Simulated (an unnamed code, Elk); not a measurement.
# Bands of ThPb$_{3}$

```yaml
crystal:
  lattice:
    - [4.85500, 0.00000, 0.00000]
    - [0.00000, 4.85500, 0.00000]
    - [0.00000, 0.00000, 4.85500]
  atoms:
    - { symbol: Th, position: [0.00000, 0.00000, 0.00000] }
    - { symbol: Pb, position: [0.00000, 0.50000, 0.50000] }
    - { symbol: Pb, position: [0.50000, 0.00000, 0.50000] }
    - { symbol: Pb, position: [0.50000, 0.50000, 0.00000] }
```

Atom numbers follow the list: Th1, Pb2, Pb3, Pb4.

The cell is COD entry 2310897, as deposited and not checked against the literature; nothing was relaxed.

Spin–orbit coupling is left out, though it moves levels of the heavy atoms by tenths of an eV or more.

The calculation used Elk 11.2.3 with local patches, DFT, PBE, all-electron APW+lo, Dirac cores, scalar-relativistic bands.

Settings: a Γ-centred 6×6×6 k mesh, Fermi–Dirac smearing of 0.0544 eV, R·Kmax = 8 on the mean sphere radius, lmax = 10, no spin polarisation; local orbitals for empty d or f shells were added to the species files; the unnamed code's LAPW agrees with Elk's plain run of this crystal in finding no gap (where the two part, Elk's levels and gaps are left out).

Points in fractions of the reciprocal vectors of this cell: Γ (0, 0, 0), X (0, 0.5, 0), M (0.5, 0.5, 0), R (0.5, 0.5, 0.5). The path joins them by straight lines in the order Γ–X–M–Γ–R–X–R–M; legs that retrace an earlier one aren't tabulated. Energies are in eV from the Fermi level.

Q: Is there a gap?

A: none: bands cross the Fermi level, a metal.

Q: List the levels between -5 and 5 eV at the symmetry points.

A: 
Γ: -2.56 (×3), 0.26 (×3), 1.31 (×2), 1.41 (×3), 1.66, 1.94, 2.10 (×3), 3.90 (×3)
X: -2.74 (×2), -2.19, -0.71, -0.23 (×2), 0.59, 1.46, 1.60, 1.82 (×2), 2.05, 2.07, 2.19, 2.66 (×2), 2.70 (×2)
M: -4.56, -1.71 (×2), -1.09, -0.05, 0.05 (×2), 1.57 (×2), 1.69, 1.78 (×2), 1.84, 2.38, 2.67 (×2), 2.99
R: -4.62, -2.68 (×3), 1.38 (×3), 1.49, 1.61 (×3), 1.89, 2.58 (×2), 3.24 (×3)

Wall times with 4 atoms in the input: unnamed code, 1.8 min on one thread (processor not recorded). Some hosts were shared with other jobs. The unnamed code was a development build.
